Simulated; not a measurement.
A plane-wave DFT run (scalar-relativistic PAW potentials unless the input names others): input and command.

```yaml
crystal:
  lattice:
    - [0.0, 3.0971537691, 3.0971537691]
    - [3.0971537691, 0.0, 3.0971537691]
    - [3.0971537691, 3.0971537691, 0.0]
  atoms:
    - { symbol: Cd, position: [0.0, 0.0, 0.0] }
    - { symbol: Se, position: [0.75, 0.75, 0.75] }
basis:
  ecutwfc: "30 meV"
kpoints:
  mp_grid: { grid: [8, 8, 8] }
hamiltonian:
  xc: r2scan
scf:
  occupations: { method: gaussian, width: 0.02 }
  max_iter: 100
output:
  forces: true
  eigenvalues: true
  stress: true
```

```bash
dft run input.yaml --threads 1 --pin off --max-ram 2560MiB --backend cpu --events-out ev --progress --plain --runs-dir out
```

Question: Will this input run?

Answer: The program refuses it, because of a cutoff in the wrong unit (basis.ecutwfc: 500 → "30 meV"). With the sound run's settings it is accepted.

Abridged log:
```
Error: inconsistent input (basis.ecutwfc, kpoints): the smallest per-k basis holds n_pw = 0 plane waves (k-point 1, counted from 0 among those solved) but the deck needs at least 19 band(s) per channel, and no run solves more bands than the smallest per-k basis has plane waves; raise basis.ecutwfc until the smallest per-k basis, which caps the automatic band count, holds at least 19 plane waves
```